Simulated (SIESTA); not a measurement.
Runs of SIESTA 5.4.2 on Ag. Symmetry: Fm-3m, No. 225, cubic system. Conventional cell: a = 4.085 Å, b = 4.085 Å, c = 4.085 Å, α = 90.00°, β = 90.00°, γ = 90.00°. Ag (site symmetry m-3m) has 12 Ag at 2.89 Å as nearest neighbours. 

```csv
level,gap on the mesh (eV),pressure (GPa),relaxed volume (Å³/atom)
vdW-DF,none,0.0,19.17
vdW-DF-C09,none,0.0,16.91
optB88-vdW,none,0.0,17.82
vdW-DF2,none,0.0,(a)
```

Alike in all rows: task relaxation of cell and atoms; potentials or basis PseudoDojo 0.4 standard (PBE files), DZP (energy shift 0.003 Ry; two zetas on semicore shells); no spin polarisation; cell relaxed; k mesh 5 × 5 × 5; smearing fermi-dirac 0.05 eV; grid cutoff 800 Ry; energy shift 0.003 Ry.

Problem. Fill in the values left out.

Solution. (a) 19.92.

Caveats: short orbitals over semicore shells can move pressures by several GPa; the potentials were made for another functional, which shifts forces and pressure; the basis of atomic orbitals isn't converged, which shifts pressures, moduli and gaps; the volume moved by over 15 % (some runs).

A k mesh can miss the band edges, and the runs leave out spin-orbit coupling on Ag.

A gap of «none» marks a metal or a gap under the smearing width.

Runs at the PBE level aren't shown here.

Wall time of the runs with 4 atoms in the input: vdW-DF-C09 cell relaxation, 5.8 min; optB88-vdW cell relaxation, 7.2 min; vdW-DF cell relaxation, 10 min; vdW-DF2 cell relaxation, 11 min. They ran on one thread of Intel Xeon Platinum 8259CL (Skylake/Cascade Lake). This isn't a like-for-like benchmark. The hosts were shared with other jobs.
